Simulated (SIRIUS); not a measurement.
# TaRu (P4/mmm) in SIRIUS: equation of state, part 2 of 4

SIRIUS 7.12.0. Earlier steps stand in the parts before.

### Step 3. Equation of state, PBEsol, 15.16 Å³/atom (volume scaled by 0.96)

Input file sirius.json:

```json
{
  "control": {
    "processing_unit": "cpu",
    "std_evp_solver_name": "lapack",
    "gen_evp_solver_name": "lapack",
    "verbosity": 2,
    "print_forces": false,
    "ortho_rf": true,
    "use_second_variation": true,
    "rmt_max": 3.0,
    "num_bands_to_print": 24,
    "save_wf": true
  },
  "parameters": {
    "electronic_structure_method": "full_potential_lapwlo",
    "xc_functionals": ["XC_GGA_X_PBE_SOL", "XC_GGA_C_PBE_SOL"],
    "core_relativity": "dirac",
    "valence_relativity": "iora",
    "num_fv_states": 33,
    "smearing": "fermi_dirac",
    "smearing_width": 0.0018374661,
    "pw_cutoff": 20,
    "gk_cutoff": 3.61,
    "lmax_apw": 11,
    "lmax_rho": 8,
    "lmax_pot": 8,
    "num_mag_dims": 0,
    "auto_rmt": 0,
    "ngridk": [9, 9, 8],
    "shiftk": [0, 0, 0],
    "num_dft_iter": 80,
    "energy_tol": 1e-07,
    "density_tol": 1e-05,
    "use_symmetry": true
  },
  "settings": {"tol_ne": 1e-10},
  "iterative_solver": {"type": "exact"},
  "mixer": {"type": "anderson", "beta": 0.5, "max_history": 8},
  "unit_cell": {
    "lattice_vectors": [[5.6913603291, 0.0, 0.0], [0.0, 5.6913603291, 0.0], [0.0, 0.0, 6.317726877]],
    "atom_types": ["Ru", "Ta"],
    "atom_files": {"Ru": "Ru.json", "Ta": "Ta.json"},
    "atoms": {"Ru": [[0.0, 0.0, 0.0]], "Ta": [[0.5, 0.5, 0.5]]}
  }
}
```

Input file Ru.json:

```json
{
  "name": "ruthenium",
  "symbol": "Ru",
  "number": 44,
  "mass": 101.07,
  "rmin": 1e-06,
  "rmt": 2.45,
  "nrmt": 800,
  "rinf": 16.17,
  "core": "1s2s2p3s3p3d",
  "valence": [
    {"basis": [{"enu": 0.28, "dme": 0, "n": 0, "auto": 0}, {"enu": 0.28, "dme": 1, "n": 0, "auto": 0}]},
    {"l": 0, "n": 1, "basis": [{"enu": 0.38, "dme": 0, "n": 0, "auto": 0}]},
    {"l": 1, "n": 2, "basis": [{"enu": 0.38, "dme": 0, "n": 0, "auto": 0}]},
    {"l": 2, "n": 3, "basis": [{"enu": 0.38, "dme": 0, "n": 0, "auto": 0}]},
    {"l": 3, "n": 4, "basis": [{"enu": 0.38, "dme": 0, "n": 0, "auto": 0}]}
  ],
  "lo": [
    {"l": 0, "basis": [{"enu": 0.38, "dme": 0, "n": 0, "auto": 0}, {"enu": 0.38, "dme": 1, "n": 0, "auto": 0}]},
    {
      "l": 0,
      "basis": [{"enu": -2.2555, "dme": 0, "n": 4, "auto": 1}, {"enu": -2.2555, "dme": 1, "n": 4, "auto": 1}]
    },
    {
      "l": 0,
      "basis": [{"enu": -2.2555, "dme": 1, "n": 4, "auto": 1}, {"enu": 0.38, "dme": 0, "n": 0, "auto": 0}]
    },
    {"l": 0, "basis": [{"enu": 0.38, "dme": 0, "n": 0, "auto": 0}, {"enu": 3.0456, "dme": 0, "n": 0, "auto": 0}]},
    {"l": 1, "basis": [{"enu": 0.38, "dme": 0, "n": 0, "auto": 0}, {"enu": 0.38, "dme": 1, "n": 0, "auto": 0}]},
    {
      "l": 1,
      "basis": [{"enu": -1.1622, "dme": 0, "n": 4, "auto": 1}, {"enu": -1.1622, "dme": 1, "n": 4, "auto": 1}]
    },
    {
      "l": 1,
      "basis": [{"enu": -1.1622, "dme": 1, "n": 4, "auto": 1}, {"enu": 0.38, "dme": 0, "n": 0, "auto": 0}]
    },
    {"l": 1, "basis": [{"enu": 0.38, "dme": 0, "n": 0, "auto": 0}, {"enu": 3.4454, "dme": 0, "n": 0, "auto": 0}]},
    {"l": 2, "basis": [{"enu": 0.38, "dme": 0, "n": 0, "auto": 0}, {"enu": 0.38, "dme": 1, "n": 0, "auto": 0}]},
    {"l": 2, "basis": [{"enu": 0.38, "dme": 1, "n": 0, "auto": 0}, {"enu": 0.38, "dme": 2, "n": 0, "auto": 0}]},
    {"l": 2, "basis": [{"enu": 0.38, "dme": 0, "n": 0, "auto": 0}, {"enu": 2.9789, "dme": 0, "n": 0, "auto": 0}]},
    {"l": 3, "basis": [{"enu": 0.38, "dme": 0, "n": 0, "auto": 0}, {"enu": 0.38, "dme": 1, "n": 0, "auto": 0}]},
    {"l": 3, "basis": [{"enu": 0.38, "dme": 0, "n": 0, "auto": 0}, {"enu": 3.2788, "dme": 0, "n": 0, "auto": 0}]}
  ],
  "free_atom": [... radial grid and density of the free atom, the start of the SCF ...]
}
```

Input file Ta.json:

```json
{
  "name": "tantalum",
  "symbol": "Ta",
  "number": 73,
  "mass": 180.94788,
  "rmin": 1e-06,
  "rmt": 2.55,
  "nrmt": 800,
  "rinf": 15.8,
  "core": "1s2s2p3s3p3d4s4p4d",
  "valence": [
    {"basis": [{"enu": 0.28, "dme": 0, "n": 0, "auto": 0}, {"enu": 0.28, "dme": 1, "n": 0, "auto": 0}]},
    {"l": 0, "n": 1, "basis": [{"enu": 0.38, "dme": 0, "n": 0, "auto": 0}]},
    {"l": 1, "n": 2, "basis": [{"enu": 0.38, "dme": 0, "n": 0, "auto": 0}]},
    {"l": 2, "n": 3, "basis": [{"enu": 0.38, "dme": 0, "n": 0, "auto": 0}]},
    {"l": 3, "n": 4, "basis": [{"enu": 0.38, "dme": 0, "n": 0, "auto": 0}]},
    {"l": 4, "n": 5, "basis": [{"enu": 0.38, "dme": 0, "n": 0, "auto": 0}]}
  ],
  "lo": [
    {"l": 0, "basis": [{"enu": 0.38, "dme": 0, "n": 0, "auto": 0}, {"enu": 0.38, "dme": 1, "n": 0, "auto": 0}]},
    {
      "l": 0,
      "basis": [{"enu": -2.1572, "dme": 0, "n": 5, "auto": 1}, {"enu": -2.1572, "dme": 1, "n": 5, "auto": 1}]
    },
    {
      "l": 0,
      "basis": [{"enu": -2.1572, "dme": 1, "n": 5, "auto": 1}, {"enu": 0.38, "dme": 0, "n": 0, "auto": 0}]
    },
    {"l": 0, "basis": [{"enu": 0.38, "dme": 0, "n": 0, "auto": 0}, {"enu": 2.8406, "dme": 0, "n": 0, "auto": 0}]},
    {"l": 1, "basis": [{"enu": 0.38, "dme": 0, "n": 0, "auto": 0}, {"enu": 0.38, "dme": 1, "n": 0, "auto": 0}]},
    {
      "l": 1,
      "basis": [{"enu": -0.9303, "dme": 0, "n": 5, "auto": 1}, {"enu": -0.9303, "dme": 1, "n": 5, "auto": 1}]
    },
    {
      "l": 1,
      "basis": [{"enu": -0.9303, "dme": 1, "n": 5, "auto": 1}, {"enu": 0.38, "dme": 0, "n": 0, "auto": 0}]
    },
    {"l": 1, "basis": [{"enu": 0.38, "dme": 0, "n": 0, "auto": 0}, {"enu": 3.2097, "dme": 0, "n": 0, "auto": 0}]},
    {"l": 2, "basis": [{"enu": 0.38, "dme": 0, "n": 0, "auto": 0}, {"enu": 0.38, "dme": 1, "n": 0, "auto": 0}]},
    {"l": 2, "basis": [{"enu": 0.38, "dme": 1, "n": 0, "auto": 0}, {"enu": 0.38, "dme": 2, "n": 0, "auto": 0}]},
    {"l": 2, "basis": [{"enu": 0.38, "dme": 0, "n": 0, "auto": 0}, {"enu": 2.7791, "dme": 0, "n": 0, "auto": 0}]},
    {"l": 3, "basis": [{"enu": 0.38, "dme": 0, "n": 0, "auto": 0}, {"enu": 0.38, "dme": 1, "n": 0, "auto": 0}]},
    {
      "l": 3,
      "basis": [{"enu": -0.4047, "dme": 0, "n": 4, "auto": 1}, {"enu": -0.4047, "dme": 1, "n": 4, "auto": 1}]
    },
    {
      "l": 3,
      "basis": [{"enu": -0.4047, "dme": 1, "n": 4, "auto": 1}, {"enu": 0.38, "dme": 0, "n": 0, "auto": 0}]
    },
    {"l": 3, "basis": [{"enu": 0.38, "dme": 0, "n": 0, "auto": 0}, {"enu": 3.9479, "dme": 0, "n": 0, "auto": 0}]},
    {"l": 4, "basis": [{"enu": 0.38, "dme": 0, "n": 0, "auto": 0}, {"enu": 0.38, "dme": 1, "n": 0, "auto": 0}]},
    {"l": 4, "basis": [{"enu": 0.38, "dme": 0, "n": 0, "auto": 0}, {"enu": 3.3327, "dme": 0, "n": 0, "auto": 0}]}
  ],
  "free_atom": [... radial grid and density of the free atom, the start of the SCF ...]
}
```

Input file sirius_start.json:

```json
{
  "control": {
    "processing_unit": "cpu",
    "std_evp_solver_name": "lapack",
    "gen_evp_solver_name": "lapack",
    "verbosity": 1,
    "print_forces": false,
    "ortho_rf": true,
    "use_second_variation": true,
    "rmt_max": 3.0,
    "num_bands_to_print": 24,
    "save_wf": false
  },
  "parameters": {
    "electronic_structure_method": "full_potential_lapwlo",
    "xc_functionals": ["XC_LDA_X", "XC_LDA_C_PW"],
    "core_relativity": "dirac",
    "valence_relativity": "iora",
    "num_fv_states": 33,
    "smearing": "fermi_dirac",
    "smearing_width": 0.0055123983,
    "pw_cutoff": 20,
    "gk_cutoff": 2.89,
    "lmax_apw": 11,
    "lmax_rho": 8,
    "lmax_pot": 8,
    "num_mag_dims": 0,
    "auto_rmt": 0,
    "ngridk": [4, 4, 3],
    "shiftk": [0, 0, 0],
    "num_dft_iter": 30,
    "energy_tol": 0.01,
    "density_tol": 0.05,
    "use_symmetry": true
  },
  "settings": {"tol_ne": 1e-10},
  "iterative_solver": {"type": "exact"},
  "mixer": {"type": "anderson", "beta": 0.5, "max_history": 8},
  "unit_cell": {
    "lattice_vectors": [[5.6913603291, 0.0, 0.0], [0.0, 5.6913603291, 0.0], [0.0, 0.0, 6.317726877]],
    "atom_types": ["Ru", "Ta"],
    "atom_files": {"Ru": "Ru.json", "Ta": "Ta.json"},
    "atoms": {"Ru": [[0.0, 0.0, 0.0]], "Ta": [[0.5, 0.5, 0.5]]}
  }
}
```

Potentials or basis: all-electron FP-LAPW, apw+lo standard.

Run with:

```sh
> OMP_NUM_THREADS=1 sirius.scf --input=sirius_start.json --output=start.json
> OMP_NUM_THREADS=1 sirius.scf --input=sirius.json --output=output.json --task=1
```

Wall time 1.9 min (1 thread of Arm Neoverse V2, shared host); peak memory 0.56 GiB.

The run converged. Its results:

- Free energy: -548338.6512 eV
- Band gap on the k mesh: none (metal or under the smearing width)
- All electrons inside the program's atomic spheres: Ta 71.10; Ru 42.74 (radii Ru 2.45, Ta 2.55 bohr)

### Step 4. Equation of state, PBEsol, 15.48 Å³/atom (volume scaled by 0.98)

Edit sirius.json of step 3 so:

```diff
@@ -39,3 +39,3 @@
   "unit_cell": {
-    "lattice_vectors": [[5.6913603291, 0.0, 0.0], [0.0, 5.6913603291, 0.0], [0.0, 0.0, 6.317726877]],
+    "lattice_vectors": [[5.7306123303, 0.0, 0.0], [0.0, 5.7306123303, 0.0], [0.0, 0.0, 6.3612987839]],
     "atom_types": ["Ru", "Ta"],
```

Input file Ru.json:

```json
{
  "name": "ruthenium",
  "symbol": "Ru",
  "number": 44,
  "mass": 101.07,
  "rmin": 1e-06,
  "rmt": 2.45,
  "nrmt": 800,
  "rinf": 16.17,
  "core": "1s2s2p3s3p3d",
  "valence": [
    {"basis": [{"enu": 0.26, "dme": 0, "n": 0, "auto": 0}, {"enu": 0.26, "dme": 1, "n": 0, "auto": 0}]},
    {"l": 0, "n": 1, "basis": [{"enu": 0.36, "dme": 0, "n": 0, "auto": 0}]},
    {"l": 1, "n": 2, "basis": [{"enu": 0.36, "dme": 0, "n": 0, "auto": 0}]},
    {"l": 2, "n": 3, "basis": [{"enu": 0.36, "dme": 0, "n": 0, "auto": 0}]},
    {"l": 3, "n": 4, "basis": [{"enu": 0.36, "dme": 0, "n": 0, "auto": 0}]}
  ],
  "lo": [
    {"l": 0, "basis": [{"enu": 0.36, "dme": 0, "n": 0, "auto": 0}, {"enu": 0.36, "dme": 1, "n": 0, "auto": 0}]},
    {
      "l": 0,
      "basis": [{"enu": -2.2755, "dme": 0, "n": 4, "auto": 1}, {"enu": -2.2755, "dme": 1, "n": 4, "auto": 1}]
    },
    {
      "l": 0,
      "basis": [{"enu": -2.2755, "dme": 1, "n": 4, "auto": 1}, {"enu": 0.36, "dme": 0, "n": 0, "auto": 0}]
    },
    {"l": 0, "basis": [{"enu": 0.36, "dme": 0, "n": 0, "auto": 0}, {"enu": 3.0256, "dme": 0, "n": 0, "auto": 0}]},
    {"l": 1, "basis": [{"enu": 0.36, "dme": 0, "n": 0, "auto": 0}, {"enu": 0.36, "dme": 1, "n": 0, "auto": 0}]},
    {
      "l": 1,
      "basis": [{"enu": -1.1822, "dme": 0, "n": 4, "auto": 1}, {"enu": -1.1822, "dme": 1, "n": 4, "auto": 1}]
    },
    {
      "l": 1,
      "basis": [{"enu": -1.1822, "dme": 1, "n": 4, "auto": 1}, {"enu": 0.36, "dme": 0, "n": 0, "auto": 0}]
    },
    {"l": 1, "basis": [{"enu": 0.36, "dme": 0, "n": 0, "auto": 0}, {"enu": 3.4254, "dme": 0, "n": 0, "auto": 0}]},
    {"l": 2, "basis": [{"enu": 0.36, "dme": 0, "n": 0, "auto": 0}, {"enu": 0.36, "dme": 1, "n": 0, "auto": 0}]},
    {"l": 2, "basis": [{"enu": 0.36, "dme": 1, "n": 0, "auto": 0}, {"enu": 0.36, "dme": 2, "n": 0, "auto": 0}]},
    {"l": 2, "basis": [{"enu": 0.36, "dme": 0, "n": 0, "auto": 0}, {"enu": 2.9589, "dme": 0, "n": 0, "auto": 0}]},
    {"l": 3, "basis": [{"enu": 0.36, "dme": 0, "n": 0, "auto": 0}, {"enu": 0.36, "dme": 1, "n": 0, "auto": 0}]},
    {"l": 3, "basis": [{"enu": 0.36, "dme": 0, "n": 0, "auto": 0}, {"enu": 3.2588, "dme": 0, "n": 0, "auto": 0}]}
  ],
  "free_atom": [... radial grid and density of the free atom, the start of the SCF ...]
}
```

Input file Ta.json:

```json
{
  "name": "tantalum",
  "symbol": "Ta",
  "number": 73,
  "mass": 180.94788,
  "rmin": 1e-06,
  "rmt": 2.55,
  "nrmt": 800,
  "rinf": 15.8,
  "core": "1s2s2p3s3p3d4s4p4d",
  "valence": [
    {"basis": [{"enu": 0.26, "dme": 0, "n": 0, "auto": 0}, {"enu": 0.26, "dme": 1, "n": 0, "auto": 0}]},
    {"l": 0, "n": 1, "basis": [{"enu": 0.36, "dme": 0, "n": 0, "auto": 0}]},
    {"l": 1, "n": 2, "basis": [{"enu": 0.36, "dme": 0, "n": 0, "auto": 0}]},
    {"l": 2, "n": 3, "basis": [{"enu": 0.36, "dme": 0, "n": 0, "auto": 0}]},
    {"l": 3, "n": 4, "basis": [{"enu": 0.36, "dme": 0, "n": 0, "auto": 0}]},
    {"l": 4, "n": 5, "basis": [{"enu": 0.36, "dme": 0, "n": 0, "auto": 0}]}
  ],
  "lo": [
    {"l": 0, "basis": [{"enu": 0.36, "dme": 0, "n": 0, "auto": 0}, {"enu": 0.36, "dme": 1, "n": 0, "auto": 0}]},
    {
      "l": 0,
      "basis": [{"enu": -2.1772, "dme": 0, "n": 5, "auto": 1}, {"enu": -2.1772, "dme": 1, "n": 5, "auto": 1}]
    },
    {
      "l": 0,
      "basis": [{"enu": -2.1772, "dme": 1, "n": 5, "auto": 1}, {"enu": 0.36, "dme": 0, "n": 0, "auto": 0}]
    },
    {"l": 0, "basis": [{"enu": 0.36, "dme": 0, "n": 0, "auto": 0}, {"enu": 2.8206, "dme": 0, "n": 0, "auto": 0}]},
    {"l": 1, "basis": [{"enu": 0.36, "dme": 0, "n": 0, "auto": 0}, {"enu": 0.36, "dme": 1, "n": 0, "auto": 0}]},
    {
      "l": 1,
      "basis": [{"enu": -0.9503, "dme": 0, "n": 5, "auto": 1}, {"enu": -0.9503, "dme": 1, "n": 5, "auto": 1}]
    },
    {
      "l": 1,
      "basis": [{"enu": -0.9503, "dme": 1, "n": 5, "auto": 1}, {"enu": 0.36, "dme": 0, "n": 0, "auto": 0}]
    },
    {"l": 1, "basis": [{"enu": 0.36, "dme": 0, "n": 0, "auto": 0}, {"enu": 3.1897, "dme": 0, "n": 0, "auto": 0}]},
    {"l": 2, "basis": [{"enu": 0.36, "dme": 0, "n": 0, "auto": 0}, {"enu": 0.36, "dme": 1, "n": 0, "auto": 0}]},
    {"l": 2, "basis": [{"enu": 0.36, "dme": 1, "n": 0, "auto": 0}, {"enu": 0.36, "dme": 2, "n": 0, "auto": 0}]},
    {"l": 2, "basis": [{"enu": 0.36, "dme": 0, "n": 0, "auto": 0}, {"enu": 2.7591, "dme": 0, "n": 0, "auto": 0}]},
    {"l": 3, "basis": [{"enu": 0.36, "dme": 0, "n": 0, "auto": 0}, {"enu": 0.36, "dme": 1, "n": 0, "auto": 0}]},
    {
      "l": 3,
      "basis": [{"enu": -0.4247, "dme": 0, "n": 4, "auto": 1}, {"enu": -0.4247, "dme": 1, "n": 4, "auto": 1}]
    },
    {
      "l": 3,
      "basis": [{"enu": -0.4247, "dme": 1, "n": 4, "auto": 1}, {"enu": 0.36, "dme": 0, "n": 0, "auto": 0}]
    },
    {"l": 3, "basis": [{"enu": 0.36, "dme": 0, "n": 0, "auto": 0}, {"enu": 3.9279, "dme": 0, "n": 0, "auto": 0}]},
    {"l": 4, "basis": [{"enu": 0.36, "dme": 0, "n": 0, "auto": 0}, {"enu": 0.36, "dme": 1, "n": 0, "auto": 0}]},
    {"l": 4, "basis": [{"enu": 0.36, "dme": 0, "n": 0, "auto": 0}, {"enu": 3.3127, "dme": 0, "n": 0, "auto": 0}]}
  ],
  "free_atom": [... radial grid and density of the free atom, the start of the SCF ...]
}
```

Edit sirius_start.json of step 3 so:

```diff
@@ -39,3 +39,3 @@
   "unit_cell": {
-    "lattice_vectors": [[5.6913603291, 0.0, 0.0], [0.0, 5.6913603291, 0.0], [0.0, 0.0, 6.317726877]],
+    "lattice_vectors": [[5.7306123303, 0.0, 0.0], [0.0, 5.7306123303, 0.0], [0.0, 0.0, 6.3612987839]],
     "atom_types": ["Ru", "Ta"],
```

Run with:

```sh
> OMP_NUM_THREADS=1 sirius.scf --input=sirius_start.json --output=start.json
> OMP_NUM_THREADS=1 sirius.scf --input=sirius.json --output=output.json --task=1
```

Run time: 1.9 min. Hardware: 1 thread of Arm Neoverse V2, shared host; peak memory 0.56 GiB.

The run converged. Its results:

- Free energy: -548338.6635 eV
- Band gap on the k mesh: none (metal or under the smearing width)
- All electrons inside the program's atomic spheres: Ta 71.04; Ru 42.69 (radii Ru 2.45, Ta 2.55 bohr)

(Continued in part 3 of 4.)
